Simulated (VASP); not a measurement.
# MgSe (F-43m) in VASP: further runs

Runs on MgSe. Level: PBE. Tasks: single point.

Program: VASP 6.6.1. These are calculated values, not measurements. Logs are shortened: lines on timing, memory, paths and dates and some standing lists are left out, and cuts for length are marked.

## 1. The structure

Symmetry: F-43m, No. 216, cubic system. The conventional cell has a = 5.938 Å, b = 5.938 Å, c = 5.938 Å, α = 90.00°, β = 90.00°, γ = 90.00°. Se (site symmetry -43m) is surrounded by 4 Mg at 2.57 Å. Mg (site symmetry -43m) has 4 Se at 2.57 Å as nearest neighbours.

The cell comes from a database or a generator and needn't be the stable form of this composition.

## 2. Single point, PBE

File INCAR:

```
SYSTEM = MgSe
  PREC = Accurate
  ENCUT = 220
  EDIFF = 1E-6
  ISMEAR = 0
  SIGMA = 0.05
  LREAL = .False.
  LASPH = .True.
  NELM = 100
  ALGO = Normal
  ISIF = 2
  LWAVE = .False.
  LCHARG = .False.
  GGA = PE
  ADDGRID = .False.
```

File KPOINTS:

```
Automatic mesh
0
Gamma
  7 7 7
  0 0 0
```

File POSCAR:

```
MgSe
1.0
    0.0000000000      2.9689276942      2.9689276942
    2.9689276942      0.0000000000      2.9689276942
    2.9689276942      2.9689276942      0.0000000000
Se Mg
1 1
Direct
    0.7640400000      0.7256430000      0.7581020000
    0.0099630000     -0.0140250000     -0.0074410000
```

Potentials or basis: VASP PAW PBE potentials, release 64 (Se, Mg).

On the command line:

```
cat potpaw_PBE.64/Se/POTCAR potpaw_PBE.64/Mg/POTCAR > POTCAR
mpirun -np 1 vasp_std > vasp.out
```

OUTCAR:

```text
SYSTEM = MgSe
   PREC = Accurate
   ENCUT = 220
   EDIFF = 1E-6
   ISMEAR = 0
   LREAL = .False.
   LASPH = .True.
   NELM = 100
   ISIF = 2
   GGA = PE

 Found    172 irreducible k-points:

 Following reciprocal coordinates:
            Coordinates               Weight
  0.000000  0.000000  0.000000      1.000000
  0.142857  0.000000  0.000000      2.000000
  0.000000  0.142857  0.000000      2.000000
  0.000000  0.000000  0.142857      2.000000
  0.142857  0.142857  0.142857      2.000000
  0.285714  0.000000  0.000000      2.000000
   k-points           NKPTS =    172   k-points in BZ     NKDIM =    172   number of bands    NBANDS=      8
   number of dos      NEDOS =    301   number of ions     NIONS =      2
   total plane-waves  NPLWV =   8000
   dimension x,y,z NGX =    20 NGY =   20 NGZ =   20
   dimension x,y,z NGXF=    40 NGYF=   40 NGZF=   40
   ions per type =               1   1
   NGX,Y,Z   is equivalent  to a cutoff of   7.92,  7.92,  7.92 a.u.
   NGXF,Y,Z  is equivalent  to a cutoff of  15.84, 15.84, 15.84 a.u.
 SYSTEM =  MgSe
   PREC   = accura    normal or accurate (medium, high low for compatibility)
   ISTART =      0    job   : 0-new  1-cont  2-samecut
   ICHARG =      2    charge: 1-file 2-atom 10-const
   ISPIN  =      1    spin polarized calculation?
   LNONCOLLINEAR =      F non collinear calculations
   LSORBIT =      F    spin-orbit coupling
   LASPH  =      T    aspherical Exc in radial PAW
   ENCUT  =  220.0 eV  16.17 Ry    4.02 a.u.   5.08  5.08  5.08*2*pi/ulx,y,z
   NELM   =    100;   NELMIN=  2; NELMDL= -5     # of ELM steps
   EDIFF  = 0.1E-05   stopping-criterion for ELM
   LREAL  =      F    real-space projection
   EDIFFG = 0.1E-04   stopping-criterion for IOM
   NSW    =      0    number of steps for IOM
   IBRION =     -1    ionic relax: 0-MD 1-quasi-New 2-CG
   NFREE  =      0    steps in history (QN), initial steepest desc. (CG)
   ISIF   =      2    stress and relaxation
   ISYM   =      2    0-nonsym 1-usesym 2-fastsym
   POTIM  = 0.5000    time-step for ionic-motion
   TEBEG  =    0.0;   TEEND  =   0.0 temperature during run
   PSTRESS=    0.0 pullay stress
   NELECT =       8.0000    total number of electrons
   NUPDOWN=      -1.0000    fix difference up-down
   EMIN   =  10.00;   EMAX   =-10.00  energy-range for DOS
   EFERMI =   0.00;   METHOD = LEGACY
   ISMEAR =     0;   SIGMA  =   0.05  broadening in eV -4-tet -1-fermi 0-gaus
   EFERMI_NEDOS =   21; number of points for ismear=-14 and -15
   IALGO  =     38    algorithm
   IMIX   =      4    mixing-type and parameters
     AMIX     =   0.40;   BMIX     =  1.00
     AMIX_MAG =   1.60;   BMIX_MAG =  1.00
  volume/ion in A,a.u.               =      26.17       176.60
  Fermi-wavevector in a.u.,A,eV,Ry     =   0.875310  1.654096 10.424342  0.766168
  Thomas-Fermi vector in A             =   1.994963
   LORBIT       =      0    0 simple, 1 ext, 2 COOP (PROOUT), +10 PAW based schemes
   GGA     = PE    functional components
   LHFCALC =     F    Hartree Fock is set to
   AEXX    =    0.0000 exact exchange contribution
   IVDW    =     0    specifies the selected vdW correction
   LEPSILON=     F    determine dielectric tensor
   LRPA    =     F    only Hartree local field effects (RPA)
 non-spin polarized calculation
 Gauss-broadening in eV      SIGMA  =   0.05
  energy-cutoff  :      220.00
  volume of cell :       52.34
 maximum number of plane-waves:       394
   NGX = 11   NGY = 11   NGZ = 11

 number of electron       8.0000000 magnetization

 Free energy of the ion-electron system (eV)
  ---------------------------------------------------
  ext. energy  EPLUGINS =         0.00000000
  ---------------------------------------------------
  free energy    TOTEN  =        -7.49782153 eV

  energy without entropy =       -7.49782153  energy(sigma->0) =       -7.49782153

 E-fermi :   1.0564     XC(G=0):  -8.2001

 val. band max:        0.7823396022   @ k =   0.0000   0.0000   0.0000
 cond. band min:       3.3537123687   @ k =   0.0000   0.0000   0.0000
 fundamental gap:      2.5713727664
 Fermi energy:         1.0564304527

 k-point     1 :       0.0000    0.0000    0.0000
  band No.  band energies     occupation
      1     -10.9220      2.00000
      2       0.6233      2.00000
      3       0.6898      2.00000
      4       0.7823      2.00000
      5       3.3537      0.00000
      6       7.8121      0.00000
      7       7.8280      0.00000
      8       7.8455      0.00000

 k-point     2 :       0.1429    0.0000    0.0000
  band No.  band energies     occupation
      1     -10.8273      2.00000
      2      -0.2337      2.00000
      3       0.5468      2.00000
      4       0.6776      2.00000
      5       4.2463      0.00000
      6       7.6330      0.00000
      7       8.0119      0.00000
      8       8.0724      0.00000

 k-point     3 :       0.0000    0.1429    0.0000
  band No.  band energies     occupation
      1     -10.8265      2.00000
      2      -0.2941      2.00000
      3       0.5943      2.00000
      4       0.6988      2.00000
      5       4.2415      0.00000
      6       7.6452      0.00000
      7       8.0236      0.00000
      8       8.0790      0.00000

 k-point     4 :       0.0000    0.0000    0.1429
  band No.  band energies     occupation
      1     -10.8280      2.00000
      2      -0.1845      2.00000
      3       0.5479      2.00000
      4       0.6206      2.00000
      5       4.2498      0.00000
      6       7.6353      0.00000
      7       8.0090      0.00000
      8       8.0486      0.00000

 k-point     5 :       0.1429    0.1429    0.1429
  band No.  band energies     occupation
      1     -10.8265      2.00000
      2      -0.2898      2.00000
      3       0.5896      2.00000
      4       0.6987      2.00000
      5       4.2419      0.00000
      6       7.6437      0.00000
      7       8.0214      0.00000
      8       8.0804      0.00000

 k-point     6 :       0.2857    0.0000    0.0000
  band No.  band energies     occupation
      1     -10.5978      2.00000
      2      -1.5691      2.00000
      3       0.3900      2.00000
      4       0.5187      2.00000
      5       4.9642      0.00000
      6       7.9361      0.00000
      7       8.0754      0.00000
      8       8.0993      0.00000

 [... further k-points ...]

------------------------ aborting loop because EDIFF is reached ----------------------------------------

  FORCE on cell =-STRESS in cart. coord.  units (eV):
  Direction    XX          YY          ZZ          XY          YZ          ZX
  --------------------------------------------------------------------------------------
  -------------------------------------------------------------------------------------
  Total        0.3761231      0.3478183      0.3752263     -0.0993862      0.0780876      0.3460899
  in kB       11.5136158     10.6471693     11.4861630     -3.0423395      2.3903632     10.5942605
  external PRESSURE =      11.2156493 kB  Pullay stress =       0.0000000 kB

 VOLUME and BASIS-vectors are now :
 -----------------------------------------------------------------------------
  energy-cutoff  :      220.00
  volume of cell :       52.34
      direct lattice vectors                 reciprocal lattice vectors
     0.000000000  2.968927694  2.968927694    -0.168410972  0.168410972  0.168410972
     2.968927694  0.000000000  2.968927694     0.168410972 -0.168410972  0.168410972
     2.968927694  2.968927694  0.000000000     0.168410972  0.168410972 -0.168410972

 POSITION                                       TOTAL-FORCE (eV/Angst)
 -----------------------------------------------------------------------------------
      4.40513      4.51913      4.42276        -0.062227     -0.295216      0.081432
      5.87412      2.97642      2.95687         0.062227      0.295216     -0.081432
 -----------------------------------------------------------------------------------
    total drift:                               -0.000207      0.000004      0.000262

  FREE ENERGIE OF THE ION-ELECTRON SYSTEM (eV)
  ---------------------------------------------------
  free  energy   TOTEN  =        -7.4978215282 eV

  energy  without entropy=       -7.4978215282  energy(sigma->0) =       -7.49782153
```

It took 8.1 s on 1 thread of Intel Xeon 6975P-C (Granite Rapids), shared host; peak memory 0.13 GiB.

The run converged, but some of its settings lie outside the range that counts as converged, so its numbers aren't taken as properties of the crystal.

What came out:

| Quantity | Value |
| --- | --- |
| Free energy | -7.4978 eV |
| Largest force | 0.312 eV/Å |
| Band gap on the k mesh | 2.57 eV, direct |

Caveat: the cutoff is under 1.25 times the usual one of these potentials, so pressure, stress and relaxed cells hold a basis-set (Pulay) error.

## 3. Single point, PBE

Changes to INCAR since step 2:

```diff
@@ -2,3 +2,3 @@
   PREC = Accurate
-  ENCUT = 220
+  ENCUT = 460
   EDIFF = 1E-6
```

File KPOINTS:

```
Automatic mesh
0
Gamma
  5 5 5
  0 0 0
```

File POSCAR:

```
MgSe
1.0
    0.0000000000      2.9689276942      2.9689276942
    2.9689276942      0.0000000000      2.9689276942
    2.9689276942      2.9689276942      0.0000000000
Se Mg
1 1
Direct
    0.7500000000      0.7500000000      0.7500000000
    0.0000000000      0.0000000000      0.0000000000
```

Potentials or basis: VASP PAW PBE potentials, release 64 (Se, Mg).

On the command line:

```
cat potpaw_PBE.64/Se/POTCAR potpaw_PBE.64/Mg/POTCAR > POTCAR
mpirun -np 1 vasp_std > vasp.out
```

OUTCAR:

```text
SYSTEM = MgSe
   PREC = Accurate
   ENCUT = 460
   EDIFF = 1E-6
   ISMEAR = 0
   LREAL = .False.
   LASPH = .True.
   NELM = 100
   ISIF = 2
   GGA = PE

 Found     10 irreducible k-points:

 Following reciprocal coordinates:
            Coordinates               Weight
  0.000000  0.000000  0.000000      1.000000
  0.200000  0.000000  0.000000      8.000000
  0.400000  0.000000  0.000000      8.000000
  0.200000  0.200000  0.000000      6.000000
  0.400000  0.200000  0.000000     24.000000
 -0.400000  0.200000  0.000000     24.000000
   k-points           NKPTS =     10   k-points in BZ     NKDIM =     10   number of bands    NBANDS=      8
[... 146 lines left out ...]
  --------------------------------------------------------------------------------------
  -------------------------------------------------------------------------------------
  Total        0.4410394      0.4410394      0.4410394      0.0000000      0.0000000      0.0000000
  in kB       13.5007876     13.5007876     13.5007876      0.0000000      0.0000000      0.0000000
  external PRESSURE =      13.5007876 kB  Pullay stress =       0.0000000 kB

 VOLUME and BASIS-vectors are now :
 -----------------------------------------------------------------------------
  energy-cutoff  :      460.00
  volume of cell :       52.34
      direct lattice vectors                 reciprocal lattice vectors
     0.000000000  2.968927694  2.968927694    -0.168410972  0.168410972  0.168410972
     2.968927694  0.000000000  2.968927694     0.168410972 -0.168410972  0.168410972
     2.968927694  2.968927694  0.000000000     0.168410972  0.168410972 -0.168410972

 POSITION                                       TOTAL-FORCE (eV/Angst)
 -----------------------------------------------------------------------------------
      4.45339      4.45339      4.45339         0.000000      0.000000      0.000000
      0.00000      0.00000      0.00000        -0.000000     -0.000000     -0.000000
 -----------------------------------------------------------------------------------
    total drift:                                0.000001      0.000001      0.000001

  FREE ENERGIE OF THE ION-ELECTRON SYSTEM (eV)
  ---------------------------------------------------
  free  energy   TOTEN  =        -7.5093345247 eV

  energy  without entropy=       -7.5093345247  energy(sigma->0) =       -7.50933452
```

Wall time 3.5 s (1 thread of Intel Xeon 6975P-C (Granite Rapids), shared host); peak memory 0.15 GiB.

These settings aren't checked as converged: the numbers below hold their error.

Results:

```yaml
Free_energy: -7.5093 eV
Pressure: 1.4 GPa
Band_gap_on_the_k_mesh: 2.66 eV, direct
```

## 4. Single point, PBE

INCAR is that of step 3.

KPOINTS is that of step 3.

File POSCAR:

```
MgSe
1.0
    0.0000000000      2.9689276942      2.9689276942
    2.9689276942      0.0000000000      2.9689276942
    2.9689276942      2.9689276942      0.0000000000
Se Mg
1 1
Direct
    0.7640400000      0.7256430000      0.7581020000
    0.0099630000     -0.0140250000     -0.0074410000
```

On the command line:

```
cat potpaw_PBE.64/Se/POTCAR potpaw_PBE.64/Mg/POTCAR > POTCAR
mpirun -np 1 vasp_std > vasp.out
```

Run time: 10 s. Hardware: 1 thread of Intel Xeon 6975P-C (Granite Rapids), shared host; peak memory 0.18 GiB.

These settings aren't checked as converged: the numbers below hold their error.

Results:

- Free energy: -7.4994 eV
- Pressure: 1.4 GPa
- Largest force: 0.310 eV/Å
- Band gap on the k mesh: 2.57 eV, direct

## 5. Single point, PBE

Changes to INCAR since step 4:

```diff
@@ -5,3 +5,3 @@
   ISMEAR = 0
-  SIGMA = 0.05
+  SIGMA = 0.5
   LREAL = .False.
```

KPOINTS is that of step 4.

File POSCAR:

```
MgSe
1.0
    0.0000000000      2.9689276942      2.9689276942
    2.9689276942      0.0000000000      2.9689276942
    2.9689276942      2.9689276942      0.0000000000
Se Mg
1 1
Direct
    0.7500000000      0.7500000000      0.7500000000
    0.0000000000      0.0000000000      0.0000000000
```

On the command line:

```
cat potpaw_PBE.64/Se/POTCAR potpaw_PBE.64/Mg/POTCAR > POTCAR
mpirun -np 1 vasp_std > vasp.out
```

It took 3.5 s on 1 thread of Intel Xeon 6975P-C (Granite Rapids), shared host; peak memory 0.16 GiB.

These settings aren't checked as converged: the numbers below hold their error.

What came out:

| Item | Value |
| --- | --- |
| Free energy | -7.5093 eV |
| Pressure | 1.4 GPa |
| Band gap on the k mesh | 2.66 eV, direct |

## 6. The reference run

An earlier run on the cell as given: functional PBE; potentials or basis VASP PAW PBE potentials, release 64 (Se, Mg); cutoff 520 eV; k mesh 8 × 8 × 8; occupations fermi-dirac, width 0.05 eV; no spin polarisation.

- Pressure: 1.3 GPa
- Band gap on the k mesh: 2.66 eV, direct
